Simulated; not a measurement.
# AlH3: field gradients as cell or settings change, part 2 of 3

More tests of how the quadrupolar parameters of AlH3 respond to changes of cell, atoms or settings. The cell is an entry of the Crystallography Open Database (COD). Its positions were relaxed in an earlier run. Planned: a check of total_charge with dispersion; atom 7 (H) moved by 0.15 Å; atom 21 (H) moved by 0.10 Å.

DFT, PBE, plane-wave PAW, default files, scalar-relativistic, as far as a step names no other. The steps go on from the part before.

## (3) Atom 7 (H) moved by 0.15 Å

File input.yaml:

```yaml
crystal:
  lattice:
    - [5.38062, 0.0, 0.0]
    - [0.0, 7.35553, 0.0]
    - [0.0, 0.0, 5.77509]
  atoms:
    - { symbol: Al, position: [0.0, 0.0, 0.5] }
    - { symbol: Al, position: [0.5, 0.5, 0.0] }
    - { symbol: Al, position: [0.7889083061, 0.0864860659, 0.0] }
    - { symbol: Al, position: [0.2110916939, 0.9135139341, 0.0] }
    - { symbol: Al, position: [0.2889083061, 0.4135139341, 0.5] }
    - { symbol: Al, position: [0.7110916939, 0.5864860659, 0.5] }
    - { symbol: H, position: [0.0, 0.5203928201, 0.5] }
    - { symbol: H, position: [0.5, 0.0, 0.0] }
    - { symbol: H, position: [0.7965613289, 0.0861128075, 0.2987747659] }
    - { symbol: H, position: [0.2034386711, 0.9138871925, 0.2987747659] }
    - { symbol: H, position: [0.2965613289, 0.4138871925, 0.2012252341] }
    - { symbol: H, position: [0.7034386711, 0.5861128075, 0.2012252341] }
    - { symbol: H, position: [0.2034386711, 0.9138871925, 0.7012252341] }
    - { symbol: H, position: [0.7965613289, 0.0861128075, 0.7012252341] }
    - { symbol: H, position: [0.7034386711, 0.5861128075, 0.7987747659] }
    - { symbol: H, position: [0.2965613289, 0.4138871925, 0.7987747659] }
    - { symbol: H, position: [0.1009119588, 0.1393929536, 0.0] }
    - { symbol: H, position: [0.8990880412, 0.8606070464, 0.0] }
    - { symbol: H, position: [0.6009119588, 0.3606070464, 0.5] }
    - { symbol: H, position: [0.3990880412, 0.6393929536, 0.5] }
    - { symbol: H, position: [0.6787451005, 0.3024986582, 0.0] }
    - { symbol: H, position: [0.3212548995, 0.6975013418, 0.0] }
    - { symbol: H, position: [0.1787451005, 0.1975013418, 0.5] }
    - { symbol: H, position: [0.8212548995, 0.8024986582, 0.5] }
kpoints:
  mp_grid: { grid: [4, 3, 4] }
scf:
  occupations: { method: fermi_dirac, width: 0.02 }
hamiltonian:
  xc: pbe
  pseudopotentials: { kind: paw }
output:
  forces: true
  stress: true
  populations: true
  efg:
    quadrupole_moments_barn: { Al: 0.1466, H: 0.00285783 }
    contact_densities: true
```

Started as:

```
> dft run input.yaml --threads 1 --pin off --max-ram 3072MiB --backend cpu --events-out ev --progress --plain --runs-dir out
```

The log of the run:

```text
Warning: RAYON_NUM_THREADS=1 ignored (pool sized by the plan → 1); use --threads N
Engine: dft, aarch64-unknown-linux-gnu
Pseudopotentials: kind: paw
Pseudopotential: Al, paw, valence charge 3, recommended cutoff 420 eV (normal), Al.paw
Pseudopotential: H, paw, valence charge 1, recommended cutoff 420 eV (normal), H.paw
Functional definition: PBE
  parameter kappa = 0.804
  parameter beta = 0.06672455060314922
  exchange = pbe_x(kappa = kappa, mu = beta*pi^2/3)
  correlation = pbe_c(beta = beta)
Crystal: 24 atoms, lattice volume = 228.563 Å³
Basis set: ecut = 420 eV, 4455 PW (Γ), exchange–correlation on 72×100×80 points (8 copies of the dense FFT grid, shifted against one another)
Bands: 42, of which v1, the nominal top of the filled ones, is band 18 counted from 1 (17 counted from 0)
Symmetry: 2 space group operations
Space group: Pm (ITA 6), of the structure as read, at distance tolerance 6.1e-5 Å
k-points: 21 of 48 (time reversal used)
Non-local potential: Al, projectors of the file, l = 0: 2, l = 1: 2, l = 2: 1
Non-local potential: H, projectors of the file, l = 0: 2, l = 1: 1
PAW form: soft (Blöchl's): semilocal exchange-correlation on the pseudo side does not see the compensation charge
PAW one-centre angular grid: Al, 110 points (default); XC on 64 Gauss nodes
PAW one-centre angular grid: H, 110 points (default); XC on 64 Gauss nodes
Initial density: superposition of atomic densities (neutral atoms: chi_scale 0, normalization atom), corrected by the library's trained network
Initial wavefunctions: pseudopotential atomic-orbital guess
Functional: x = pbe(κ = 0.804, μ = 0.2195149727645171), c = pbe(β = 0.06672455060314922)
SCF iter   1: F=—  HF=-3510.637403 eV  |F-HF|=—  |Δ(HF+E_count)|=         —  Δρ=3.06e-3  dr2=2.98e-2  ethr=1.77e-3  ⟨swp⟩=6.1  Hψ=4558  notcnv=0  defer=182
preconditioner: auto → Resta (q_TF=auto, 2.005 Å⁻¹)  ε∞=2.8  [insulator: Δε(μ)=3.230 eV  Ē_g=11.106 eV  σ=0.020 eV  W_gap=1.00  n_scr=28 (ndim 8)  ℏωp=14.7 eV  f_vac=0.005  D(μ)=0.00/eV (n_scr^D=0)  ε∞_Penn≈2.8]
SCF iter   2: F=—  HF=-3510.631309 eV  |F-HF|=—  |Δ(HF+E_count)|=   6.09e-3  Δρ=1.35e-3  dr2=6.12e-3  ethr=8.28e-5  ⟨swp⟩=2.0  Hψ=1209  notcnv=0  defer=361
SCF iter   3: F=—  HF=-3510.630519 eV  |F-HF|=—  |Δ(HF+E_count)|=   7.90e-4  Δρ=2.62e-4  dr2=1.45e-4  ethr=1.70e-5  ⟨swp⟩=2.3  Hψ=986  notcnv=0  defer=361
SCF iter   4: F=—  HF=-3510.630613 eV  |F-HF|=—  |Δ(HF+E_count)|=   9.37e-5  Δρ=5.12e-5  dr2=7.81e-6  ethr=4.02e-7  ⟨swp⟩=2.8  Hψ=915  notcnv=0  defer=361
SCF iter   5: F=—  HF=-3510.630768 eV  |F-HF|=—  |Δ(HF+E_count)|=   1.55e-4  Δρ=1.14e-5  dr2=3.95e-7  ethr=2.17e-8  ⟨swp⟩=2.0  Hψ=899  notcnv=0  defer=361
SCF iter   6: F=-3510.630769 eV  HF=-3510.630769 eV  |F-HF|=2.81e-8  |Δ(HF+E_count)|=   6.24e-7  Δρ=2.41e-6  dr2=2.18e-8  ethr=2.78e-10  ⟨swp⟩=13.2  Hψ=5724  notcnv=0
SCF 1 converged in 6 iterations: F = -3510.630769 eV  dr2 = 2.18e-8
SCF converged after 6 iterations
Free energy (F): -3510.630769 eV
Harris-Foulkes:  -3510.630769 eV  (|F-HF|=2.81e-8)
Internal energy: -3510.630769 eV  (E = F + TS)
E sigma→0 (E₀):  -3510.630769 eV
Fermi energy:    2.249199 eV
--- Per-component energies (eV) ---
  E_band       = -104.031415
  E_kinetic    = 398.812746
  E_local      = -387.485847  (includes V_loc(G=0)·N_el)
  E_nonlocal   = 85.554496
  E_hartree    = 110.345960
  E_xc         = -404.083859
  E_vxc        = -387.569534  (∫ρ·V_xc dr)
  E_paw        = -2813.802156  (= ΣΔE_a)
  E_vpaw       = -34.010870  (= ΣTr[D̂ρ^β])
  E_aug_tail   = -0.023452  (compensation charges beyond the density's cutoff)
  E_ewald      = -499.948655
  E_smearing   = -0.000000  (= −TS)
  E_closure    = 0.000000  (closes the sum)
  Σ components = -3510.630769   (vs F -3510.630769, Δ=0.00e0)
--- Forces (eV/Å), atoms counted from 1 ---
  atom   1  Al    -0.09479764    -0.10595385     0.00000000
  atom   2  Al     0.06523170     0.05081166     0.00000000
  atom   3  Al     0.00267018    -0.01595927     0.00000000
  atom   4  Al    -0.00234867     0.00369972     0.00000000
  atom   5  Al    -0.23203857     0.19276209     0.00000000
  atom   6  Al    -0.28842339     0.13750686     0.00000000
  atom   7  H      0.67000355    -0.48031164     0.00000000
  atom   8  H     -0.00241826    -0.00088999     0.00000000
  atom   9  H      0.00972613     0.01126307     0.00174505
  atom  10  H     -0.00012321     0.01594586     0.01102804
  atom  11  H     -0.02542287    -0.00338207     0.02455997
  atom  12  H     -0.03428482    -0.01191917    -0.03686611
  atom  13  H     -0.00012321     0.01594586    -0.01102804
  atom  14  H      0.00972613     0.01126307    -0.00174505
  atom  15  H     -0.03428482    -0.01191917     0.03686611
  atom  16  H     -0.02542287    -0.00338207    -0.02455997
  atom  17  H      0.00835946    -0.00146600     0.00000000
  atom  18  H     -0.00215633     0.01086839     0.00000000
  atom  19  H      0.02934140    -0.01460071     0.00000000
  atom  20  H      0.01481172    -0.03011194     0.00000000
  atom  21  H     -0.01880260     0.01658722     0.00000000
  atom  22  H      0.00653357    -0.02499911     0.00000000
  atom  23  H     -0.03657806     0.08765905     0.00000000
  atom  24  H     -0.01918288     0.15057617     0.00000000
  max |Σ_I F_I| component: 5.97e-6 eV/Å
--- Stress (GPa, compression-positive) ---
        1.596965       0.020729       0.000000
        0.020731       1.266822       0.000000
        0.000000       0.000000       0.843371
  P = ⅓ Tr σ = 1.2357 GPa (12.357 kbar)
--- PAW observables at the nuclei: V_zz in 10²¹ V/m², potentials from the cell's mean, atoms counted from 1 ---
  atom   1  Al V_zz =    +0.938117   η = 0.0644   by run symmetry: allowed   C_q = +3.3254 MHz
            electrostatic potential = -1222.444940 V   contact ρ = 10081.634818 e/Å³
  atom   2  Al V_zz =    +0.945688   η = 0.0679   by run symmetry: allowed   C_q = +3.3522 MHz
            electrostatic potential = -1222.439893 V   contact ρ = 10081.632365 e/Å³
  atom   3  Al V_zz =    -0.744121   η = 0.6859   by run symmetry: allowed   C_q = -2.6377 MHz
            electrostatic potential = -1222.740327 V   contact ρ = 10081.343355 e/Å³
  atom   4  Al V_zz =    -0.758567   η = 0.7092   by run symmetry: allowed   C_q = -2.6889 MHz
            electrostatic potential = -1222.737009 V   contact ρ = 10081.342805 e/Å³
  atom   5  Al V_zz =    -0.548935   η = 0.3615   by run symmetry: allowed   C_q = -1.9458 MHz
            electrostatic potential = -1222.602231 V   contact ρ = 10081.348899 e/Å³
  atom   6  Al V_zz =    -1.305296   η = 0.3909   by run symmetry: allowed   C_q = -4.6270 MHz
            electrostatic potential = -1222.873093 V   contact ρ = 10081.357979 e/Å³
  atom   7  H  V_zz =    +1.687165   η = 0.0030   by run symmetry: allowed   C_q = +0.1166 MHz
            electrostatic potential = -38.109316 V   contact ρ = 3.206899 e/Å³
  atom   8  H  V_zz =    +1.704331   η = 0.0015   by run symmetry: allowed   C_q = +0.1178 MHz
            electrostatic potential = -38.117456 V   contact ρ = 3.214085 e/Å³
  atom   9  H  V_zz =    +1.168855   η = 0.2350   by run symmetry: allowed   C_q = +0.0808 MHz
            electrostatic potential = -37.998746 V   contact ρ = 3.094140 e/Å³
  atom  10  H  V_zz =    +1.169477   η = 0.2350   by run symmetry: allowed   C_q = +0.0808 MHz
            electrostatic potential = -37.985275 V   contact ρ = 3.092952 e/Å³
  atom  11  H  V_zz =    +1.168741   η = 0.2346   by run symmetry: allowed   C_q = +0.0808 MHz
            electrostatic potential = -37.955413 V   contact ρ = 3.092823 e/Å³
  atom  12  H  V_zz =    +1.168933   η = 0.2345   by run symmetry: allowed   C_q = +0.0808 MHz
            electrostatic potential = -38.020555 V   contact ρ = 3.093801 e/Å³
  atom  13  H  V_zz =    +1.169477   η = 0.2350   by run symmetry: allowed   C_q = +0.0808 MHz
            electrostatic potential = -37.985275 V   contact ρ = 3.092952 e/Å³
  atom  14  H  V_zz =    +1.168855   η = 0.2350   by run symmetry: allowed   C_q = +0.0808 MHz
            electrostatic potential = -37.998746 V   contact ρ = 3.094140 e/Å³
  atom  15  H  V_zz =    +1.168933   η = 0.2345   by run symmetry: allowed   C_q = +0.0808 MHz
            electrostatic potential = -38.020555 V   contact ρ = 3.093801 e/Å³
  atom  16  H  V_zz =    +1.168741   η = 0.2346   by run symmetry: allowed   C_q = +0.0808 MHz
            electrostatic potential = -37.955413 V   contact ρ = 3.092823 e/Å³
  atom  17  H  V_zz =    -0.606155   η = 0.7964   by run symmetry: allowed   C_q = -0.0419 MHz
            electrostatic potential = -38.069231 V   contact ρ = 3.030140 e/Å³
  atom  18  H  V_zz =    -0.606760   η = 0.8006   by run symmetry: allowed   C_q = -0.0419 MHz
            electrostatic potential = -38.067543 V   contact ρ = 3.027737 e/Å³
  atom  19  H  V_zz =    -0.609780   η = 0.8006   by run symmetry: allowed   C_q = -0.0421 MHz
            electrostatic potential = -38.055516 V   contact ρ = 3.030310 e/Å³
  atom  20  H  V_zz =    -0.603690   η = 0.7977   by run symmetry: allowed   C_q = -0.0417 MHz
            electrostatic potential = -38.070976 V   contact ρ = 3.026924 e/Å³
  atom  21  H  V_zz =    +1.475273   η = 0.0216   by run symmetry: allowed   C_q = +0.1019 MHz
            electrostatic potential = -38.121371 V   contact ρ = 3.131698 e/Å³
  atom  22  H  V_zz =    +1.476060   η = 0.0213   by run symmetry: allowed   C_q = +0.1020 MHz
            electrostatic potential = -38.129590 V   contact ρ = 3.132044 e/Å³
  atom  23  H  V_zz =    +1.475542   η = 0.0229   by run symmetry: allowed   C_q = +0.1020 MHz
            electrostatic potential = -38.030699 V   contact ρ = 3.127759 e/Å³
  atom  24  H  V_zz =    +1.475526   η = 0.0187   by run symmetry: allowed   C_q = +0.1020 MHz
            electrostatic potential = -38.221859 V   contact ρ = 3.135168 e/Å³
--- Band table (eV; the first three rows and the last of 21) ---
  k-point 0: bands = ["-8.1563", "-6.9261", "-4.7886", "-4.6690", "-4.1617", "-3.5518", "-3.1869", "-2.9333", "-2.6725", "-2.5482", "-2.1807", "-1.9362", "-1.1096", "-1.0856", "-1.0294", "-0.9980", "-0.7153", "0.1116", "4.2334", "4.2501", "4.8592", "5.9217", "5.9647", "6.1592", "6.3712", "6.5654", "7.2763", "8.3120", "8.4279", "8.4335", "8.5074", "8.5920", "8.6493", "10.0194", "10.1438", "10.3285", "10.5023", "10.7030", "11.2151", "11.2243", "11.2758", "11.3643"]
  k-point 1: bands = ["-7.9205", "-6.8142", "-5.6775", "-4.5496", "-4.4734", "-4.0256", "-2.9684", "-2.6117", "-2.5114", "-2.2705", "-1.9290", "-1.6224", "-1.5698", "-1.1212", "-0.9741", "-0.8235", "-0.3696", "0.0545", "4.4122", "4.6746", "4.7764", "5.1386", "5.7076", "6.6685", "6.8810", "7.2827", "7.3254", "7.7999", "7.8385", "8.0416", "8.6043", "8.8476", "8.8852", "9.1976", "9.4135", "9.7482", "10.1246", "10.4567", "10.7040", "10.7479", "11.2607", "11.3013"]
  k-point 2: bands = ["-7.2681", "-7.2675", "-5.6377", "-5.6342", "-4.0525", "-4.0354", "-2.8219", "-2.8200", "-2.7427", "-2.7176", "-1.3928", "-1.3900", "-1.0395", "-1.0162", "-0.5297", "-0.5268", "-0.4278", "-0.4274", "4.3070", "4.3079", "5.7002", "5.7004", "5.8873", "5.8873", "6.8541", "6.9161", "7.2788", "7.3034", "7.9331", "7.9728", "8.5972", "8.6139", "9.0001", "9.0062", "9.7412", "9.7441", "9.8142", "9.8232", "10.3686", "10.4009", "12.0671", "12.0682"]
  k-point 20: bands = ["-6.5176", "-6.5143", "-5.9881", "-5.9873", "-5.1026", "-5.0951", "-3.3876", "-3.3849", "-2.3013", "-2.3010", "-1.7846", "-1.7772", "-0.5404", "-0.5343", "-0.3312", "-0.3310", "0.4511", "0.4648", "4.5659", "4.5694", "5.7491", "5.7504", "6.3909", "6.3923", "6.8637", "6.8659", "6.9096", "6.9132", "7.9732", "7.9796", "8.1137", "8.1184", "8.5683", "8.5744", "9.5997", "9.6006", "10.5289", "10.5353", "11.1071", "11.1118", "11.3837", "11.3875"]
--- Löwdin populations: 24 sites ---
  site symbol       q [e]
     0     Al      2.2374
     1     Al      2.2372
     2     Al      2.2819
     3     Al      2.2812
     4     Al      2.2738
     5     Al      2.2926
     6      H      1.2640
     7      H      1.2674
     8      H      1.2152
     9      H      1.2144
    10      H      1.2150
    11      H      1.2144
    12      H      1.2144
    13      H      1.2152
    14      H      1.2144
    15      H      1.2150
    16      H      1.1806
    17      H      1.1787
    18      H      1.1822
    19      H      1.1772
    20      H      1.2511
    21      H      1.2513
    22      H      1.2505
    23      H      1.2515
  spilling = 0.011768 (of n_electrons = 36.000000)
```

Run time: 26 s. Hardware: 1 thread of an Arm CPU, shared host; peak memory 0.46 GiB.

At the end: gap on the mesh 3.23 eV, largest force 0.824 eV/Å, pressure 1.2 GPa.

Beside the values of step 1 (V_zz in 10²¹ V/m²; 9 of 19 rows, with the four largest changes of size):

```
site  atoms  V_zz, PBE relaxed  V_zz, moved  η, PBE relaxed  η, moved
 Al1      1               0.95         0.94            0.06      0.06
 Al1      2               0.95         0.95            0.06      0.07
 Al3      3              -0.75        -0.74            0.70      0.69
 Al3      4              -0.75        -0.76            0.70      0.71
 Al3      5              -0.75        -0.55            0.70      0.36
 Al3      6              -0.75        -1.31            0.70      0.39
  H7      7               1.70         1.69            0.00      0.00
  H7      8               1.70         1.70            0.00      0.00
  H9  9, 14               1.17         1.17            0.23      0.23
```

The sizes of the gradients above 0.15 moved by 0.1 % in the median, 73 % at the site that moves most (small gradients counted from 0.15; Al3, -0.75 to -1.31).

(Part 2 of 3 ends here.)
